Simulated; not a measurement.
Runs of the program on SnS. The structure is cubic, space group Fm-3m (No. 225). The conventional cell has a = 5.800 Å, b = 5.800 Å, c = 5.800 Å, α = 90.00°, β = 90.00°, γ = 90.00°. Sn (site symmetry m-3m) has 6 S at 2.90 Å as nearest neighbours. S (site symmetry m-3m) is surrounded by 6 Sn at 2.90 Å. Measurements of this composition are mostly on another form, of space group No. 62.

```csv
task,level,potentials or basis,spin,cell,k mesh,cutoff (eV),smearing,driver,points for each segment of the path,other keys,pressure (GPa)
single point,LDA,built-in PAW earlier set,off,volume scaled by 1.08,8 × 8 × 8,640,fermi-dirac 0.05 eV,calculator,-,"kpoints.mp_grid.shift = [0.5, 0.5, 0.5]",-6.6
band structure,PBE,NC,"SOC, no magnetisation",as given,8 × 8 × 8,980,fixed,chain,14,scf.mixing.algorithm = msr1; scf.mixing.beta = 0.2; …,1.2
single point,r2SCAN+rVV10,built-in PAW,"collinear, zero start",as given,8 × 8 × 8,450,fixed,chain,-,scf.mixing.algorithm = msr1; scf.mixing.beta = 0.7; …,-0.7
single point,r2SCANh,built-in PAW,"SOC, no magnetisation",as given,5 × 5 × 5,500,cold 0.05 eV,calculator,-,"kpoints.mp_grid.shift = [0.5, 0.5, 0.5]; …",(a)
```

Problem. Estimate the missing entries.

Solution. (a) 0.0.

Caveats: the PAW data sets were made with another functional, which shifts forces and pressure a little (some runs); the starting moments weren't kept (some runs); the cutoff lies under the one recommended for these potentials (some runs); the thresholds are loose for stress (some runs).

The runs don't all hold the same shells in valence.

Run times: 4 timed runs behind this (inputs of 2 atoms) took 3.3 s to 7.2 min of wall time each, on 2 threads of Arm Neoverse V2. For example: LDA single point, 3.3 s; PBE band structure with spin-orbit coupling, 31 s; r2SCANh single point with spin-orbit coupling, 7.2 min. Each time covers all that its run computed. The hosts were shared, and the program was a development build.
